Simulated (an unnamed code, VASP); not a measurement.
Given: the input of a run of the unnamed code on CaF2.

The input input.yaml:

```yaml
crystal:
  lattice:
    - [3.7989151453, 0.0, 0.0]
    - [0.0, 3.7989151453, 0.0]
    - [0.0, 0.0, 3.0626734829]
  atoms:
    - { symbol: Ca, position: [0.0, 0.0, 0.5] }
    - { symbol: F, position: [0.5, 0.0, 0.0] }
    - { symbol: F, position: [0.0, 0.5, 0.0] }
hamiltonian:
  xc: pbe
  pseudopotentials: { kind: paw }
kpoints:
  mp_grid: { grid: [7, 7, 9] }
scf:
  occupations: { method: fermi_dirac, width: 0.05 }
output:
  forces: true
  stress: true
  eigenvalues: true
```

Potentials or basis: unnamed-code PAW.

Launch:

```sh
$ dft run input.yaml --threads 2 --pin off --max-ram 5120MiB --backend cpu --events-out ev --progress --plain --runs-dir out
```

Question: Translate it to VASP 6.6.1. Potentials there: VASP PAW PBE potentials, release 64 (Ca_sv, F).

Answer: As run (the cutoff follows the program's own potentials):

File INCAR:

```
  PREC = Accurate
  ENCUT = 520
  EDIFF = 1E-7
  ISMEAR = -1
  SIGMA = 0.05
  LREAL = F
  LASPH = T
  NELM = 80
  ALGO = Normal
  ISIF = 2
  LWAVE = F
  LCHARG = F
  GGA = PE
  NBANDS = 19
```

KPOINTS

```
Automatic mesh
0
Gamma
  7 7 9
```

Contents of POSCAR:

```
CaF2
1.0
    3.7989151453      0.0000000000      0.0000000000
    0.0000000000      3.7989151453      0.0000000000
    0.0000000000      0.0000000000      3.0626734829
Ca F
1 2
Direct
    0.0000000000      0.0000000000      0.5000000000
    0.5000000000      0.0000000000      0.0000000000
    0.0000000000      0.5000000000      0.0000000000
```

Potentials or basis: VASP PAW PBE potentials, release 64 (Ca_sv, F).

The run is started by

```bash
$ cat potpaw_PBE.64/Ca_sv/POTCAR potpaw_PBE.64/F/POTCAR > POTCAR
$ mpirun -np 1 vasp_std > vasp.out
```

Both were run:

|  | VASP | unnamed code | unnamed code less VASP |
| --- | --- | --- | --- |
| gap on the k mesh at the Fermi level (eV) | 5.19 | 5.20 | +0.012 |
| least direct gap on the mesh (eV) | 5.70 | 5.71 | +0.011 |
| pressure (GPa) | -2.7 | -2.9 | -0.11 |
| largest component of the traceless stress (GPa) | 0.16 | 0.27 | +0.107 |

The functional is the same, so the differences come from potentials, cutoffs and numerics.

Caveats: an odd mesh through Γ misses points on the zone boundary, where band edges often lie (VASP); odd divisions of the mesh miss points on the zone boundary, where band edges often lie, so the gap on the mesh can be too wide (unnamed code); the pressure holds a Pulay correction of +0.5 GPa for the finite cutoff (unnamed code).

Run times:

|  | unnamed code | VASP |
| --- | --- | --- |
| wall time | 0.9 s | not given |
| run on | 2 threads | 1 core |
| processor | Intel Xeon 6975P-C (Granite Rapids) | Intel Xeon Platinum 8488C (Sapphire Rapids) |
| launch command | `dft run input.yaml --threads 2 --pin off --max-ram 5120MiB --backend cpu --events-out ev --progress --plain --runs-dir out` | `mpirun -np 1 vasp_std > vasp.out` |

Each time is that of a single run on a host shared with other jobs, which can slow it. A time includes anything else that the run computed. The unnamed code was a development build. These times show the scale of the cost.
